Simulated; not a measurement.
# MoPd: what symmetry allows forces and stress to be

```yaml
crystal:
  lattice:
    - [2.79390, 0.00000, 0.00000]
    - [-1.39695, 2.41958, 0.00000]
    - [0.00000, 0.00000, 4.56637]
  atoms:
    - { symbol: Mo, position: [0.66667, 0.33333, 0.51971] }
    - { symbol: Pd, position: [0.33333, 0.66667, 0.00000] }
```

Computed with an electronic-structure code, DFT PBE, scalar-relativistic, plane waves, PAW.

Plane waves to 420 eV, a k mesh through Γ of 15×15×8 on the computed 2-atom cell and Gaussian smearing (0.10 eV); no spin polarisation.

This distorted cell has space group P3m1, with 6 operations.

Q: Without a calculation: in which directions can each atom feel a force?

A: A force must be left unchanged by every operation that keeps its atom in place, so it lies in the space that those operations leave fixed. Atoms that the group maps onto each other feel forces of one size.
```
atom site symmetry operations at the site equivalent to atom allowed force (Cartesian)
 Mo1            3m.                       6                   1   along (0.00, 0.00, 1.00)
 Pd2            3m.                       6                   2   along (0.00, 0.00, 1.00)
```

That leaves 2 independent force components of 6, tied by 1 condition that the forces sum to zero, so 1 remains. A relaxation in this cell that keeps the symmetry moves the atoms in these directions alone.

Q: And the stress tensor?

A: It must be invariant under the point group, which leaves 2 independent components: yz, xz, xy vanish; xx = yy.

Q: Do the computed values obey this?

A: Yes. Forces (eV/Å):
```
Mo1  0.000  0.000 -0.726
Pd2  0.000  0.000  0.726
```

Stress (GPa, compression positive, xx yy zz yz xz xy): -1.78 -1.78 0.68 0.00 0.00 0.00. The program imposes the same operations on density, forces and stress, so this confirms the analysis and is no independent test of the calculation.

The PBE single point behind this (2 atoms in its input) took 5.4 s of wall time on one thread (processor not recorded). The program was a development build.
